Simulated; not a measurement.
## Au on a Si site in Si

These are results of DFT LDA, scalar-relativistic, plane waves, PAW, not measurements. (420 eV cutoff, 3×3×3 k-mesh, Gaussian smearing of 0.02 eV, collinear spin in charge 0 alone)

Host crystal, relaxed:

```cif
data_structure
_symmetry_space_group_name_H-M 'P 1'
_symmetry_Int_Tables_number 1
_cell_length_a 3.8198
_cell_length_b 3.8198
_cell_length_c 3.8198
_cell_angle_alpha 60.000
_cell_angle_beta 60.000
_cell_angle_gamma 60.000
_cell_volume 39.41
loop_
_atom_site_label
_atom_site_type_symbol
_atom_site_fract_x
_atom_site_fract_y
_atom_site_fract_z
_atom_site_occupancy
Si1 Si 0.75000 0.75000 0.75000 1
Si2 Si 0.50000 0.50000 0.50000 1
```

Supercell of 32 atoms, rows in host cell vectors: 1 1 1; 1 1 -3; -3 1 1. Atoms relax at the host's cell from a start displaced at random by 0.06 Å near the defect, so other minima may exist. The cell is small, so energies carry finite-size errors of tenths of an eV. The host's Kohn–Sham gap is 0.44 eV.

Spin-orbit coupling is left out, which matters for the bands and energies of heavy elements. Starting moments were lost in some runs.

Defect: Au on a Si site at (0.750, 0.750, 0.750) of the host cell, charge -1.

**Question.** Give the relaxed supercell.

**Answer.**
```xyz
32
Lattice="5.4019 5.4019 5.4019 -5.4019 -5.4019 5.4019 5.4019 -5.4019 -5.4019" Properties=species:S:1:pos:R:3 pbc="T T T"
Au    6.7590   -1.3561    1.3508
Si    4.0500   -4.0969   -4.0750
Si    4.0015   -1.3430    4.1068
Si    1.3350   -4.0960   -1.3592
Si    4.0023   -1.3657   -1.4074
Si    1.3574   -6.7574    1.3494
Si    4.0661   -4.0150    1.3272
Si    4.1145    4.0586    3.9946
Si    1.3575   -1.3554    6.7526
Si   -1.3510   -4.0158    1.3719
Si    1.3570   -1.3553    1.3505
Si    4.0657    1.3056    1.3719
Si    1.3785   -4.0961    4.0584
Si   -4.0225   -4.0160    4.0435
Si   -1.2876   -1.3664    4.1070
Si    1.3356    1.3863    4.0579
Si    5.3613   -2.6374   -0.0495
Si    8.1571   -0.0730   -0.0495
Si    2.6979   -2.7037    2.7099
Si    5.3594   -0.0717    2.7485
Si    2.6753   -2.7454   -2.7345
Si   -0.0030   -8.1052    0.0085
Si    2.7168   -5.4084    0.0087
Si    2.7174    2.6988    2.6902
Si    0.0398   -2.7447    5.4348
Si    2.6741    0.0353    5.4350
Si    0.0167   -2.7032   -0.0099
Si    2.6975   -0.0071   -0.0094
Si   -0.0022   -5.4088    2.6897
Si    0.0400    0.0357    8.0688
Si   -2.6458   -2.6387    2.7494
Si    0.0161   -0.0066    2.7095
```
Around the defect: 4 Si at 2.36 Å. The run ended with a moment of 0.00 μB (no spin polarisation).

Cost: 4 runs of about 64 core-minutes in all, on Intel Xeon Processor @ 2.10GHz (Emerald Rapids) (shared hosts).